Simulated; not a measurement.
## CdTe under changes of volume

One of the cells (35.334 Å³/atom); the others are scaled copies at fixed shape and fractional positions:

```xyz
4
Lattice="4.6333 0.0000 0.0000 -2.3166 4.0125 0.0000 0.0000 0.0000 7.6024" Properties=species:S:1:pos:R:3 pbc="T T T"
Te    2.3166    1.3375    6.6494
Te    0.0000    2.6750    2.8481
Cd    2.3166    1.3375    3.8040
Cd    0.0000    2.6750    0.0028
```

Measurements of this composition are mostly on another form, of space group No. 216.

```yaml
Program: an electronic-structure code
Functional: r2SCAN
Potentials_or_basis: all-electron LAPW, scalar-relativistic
Cutoff: 226 eV (chosen from the basis error)
Basis_error_allowed: 0.002 eV/atom
k_mesh: 7 × 7 × 4
Occupations: fermi-dirac, width 0.05 eV
Spin: no spin polarisation
```

```tsv
volume (Å³/atom)	energy over the lowest point (meV/atom)	pressure (GPa)	gap on the mesh (eV)	largest force (eV/Å)
33.214	?	?	?	?
33.921	7.03	1.7	1.35	0.006
34.628	1.55	0.8	1.28	0.002
35.334	0.00	-0.1	1.21	0.001
36.041	1.99	-0.8	1.15	0.004
36.748	7.09	-1.5	1.08	0.006
37.454	15.03	-2.1	1.02	0.009
```

Problem. What does the run at 33.214 Å³/atom give?

Solution. Energy over the lowest point 16.91 meV/atom; pressure 2.8 GPa; gap on the mesh 1.42 eV; largest force 0.009 eV/Å.

Worked out: A Birch-Murnaghan fit of order 3 (a polynomial in V^(-2/3)) to the other rows has its minimum at 35.28 Å³/atom with B0 = V·E''(V) = 40 GPa and B' = 4.6 at fixed shape and positions, which overstates the stiffness. It gives 16.91 meV/atom at 33.214 Å³/atom, against the run's 16.91, and -dE/dV = 2.8 GPa, against 2.8. A straight line through the other rows of the gap, of slope -3.33 eV per unit of ln V (its deformation potential), extrapolates to 1.42 eV, against the run's 1.42.

Energies are extrapolated to zero smearing.

Caveats: spin-orbit coupling is left out, which moves the levels of the heavy elements.

Timing: 7 timed runs behind this (r2SCAN single point; inputs of 4 atoms) took 35 to 37 s of wall time each (median 37 s), on 2 threads of Arm Neoverse V1. Launch command: `dft run input.yaml --threads 2 --pin off --max-ram 6144MiB --backend cpu --events-out ev --progress --plain --runs-dir out`. The hosts were shared, so the times are rough. The program was a development build.
